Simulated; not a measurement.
Input and command of a calculation (plane waves; scalar-relativistic PAW potentials unless the input names others):

```yaml
crystal:
  lattice:
    - [-2.700225, 2.700225, 2.700225]
    - [2.600225, -2.600225, 2.500225]
    - [2.600225, 2.500225, -2.600225]
  atoms:
    - { symbol: Xx, position: [0.0, 0.0, 0.0] }
basis:
  ecutwfc: 420
kpoints:
  mp_grid: { grid: [12, 12, 12] }
hamiltonian:
  xc: pbe
scf:
  occupations: { method: gaussian, width: 0.1 }
  max_iter: 50
output:
  forces: true
  eigenvalues: true
  stress: true
```

```bash
dft run input.yaml --threads 1 --pin off --max-ram 1331MiB --backend cpu --events-out ev --progress --plain --runs-dir out
```

Question: What will the program do with this input?

Answer: The program refuses it, because of an unknown element (crystal.atoms[0].symbol: "Ba" → "Xx"). With the sound run's settings it is accepted.

Abridged log:
```
Error: YAML parse error: error: line 7 column 17: `Xx` is not an element symbol (H … Og, case-exact)
 --> <input>:7:17
  |
5 |     - [2.600225, 2.500225, -2.600225]
6 |   atoms:
7 |     - { symbol: Xx, position: [0.0, 0.0, 0.0] }
  |                 ^ `Xx` is not an element symbol (H … Og, case-exact)
8 | basis:
9 |   ecutwfc: 420
  |
```